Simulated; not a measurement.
**CrBr2: the effect of functional**

Crystal: CrBr2.

```
Br Cr
1.0
     3.79395   -1.85515    0.00000
     3.79395    1.85515    0.00000
    -0.73641    0.00000    6.55103
Br Cr
2 1
Cartesian
  2.1232 0.0000 5.0231
  4.7283 0.0000 1.5279
  0.0000 0.0000 0.0000
```

The cell is a database's computed one.

The cell isn't the ideal one: volume scaled by 1.04.

Alike in all runs:

| Property | Result |
| --- | --- |
| Program | unnamed code |
| Task | single point |
| Potentials or basis | all-electron LAPW, scalar-relativistic |
| Cutoff | 241 eV (chosen from the basis error) |
| Basis error allowed | 0.002 eV/atom |
| k mesh | 8 × 8 × 4 |
| Occupations | fermi-dirac, width 0.05 eV |
| Spin | collinear spin, ferromagnetic start |
| Starting moments | [0.0, 0.0, 3.0] μB |

```tsv
functional	gap on the mesh (eV)	pressure (GPa)	largest force (eV/Å)
LDA	0.29	-5.2	0.80
PBEsol	?	?	?
r2SCAN	1.12	-2.1	0.35
```

**Question.** What does the run with functional PBEsol give?

**Answer.** gap on the mesh 0.43 eV; pressure -3.5 GPa; largest force 0.63 eV/Å.

Caveats: this functional lacks dispersion, which binds the layers, so the pressure and a relaxed spacing across them are unreliable (some runs).

A k mesh can miss the band edges.

Wall time of the runs with 3 atoms in the input: PBEsol single point, 30 s; LDA single point, 35 s; r2SCAN single point, 44 s. They ran on 4 threads of Intel Xeon Platinum 8259CL (Skylake/Cascade Lake). This isn't a like-for-like benchmark. The hosts were shared with other jobs. The program was a development build.
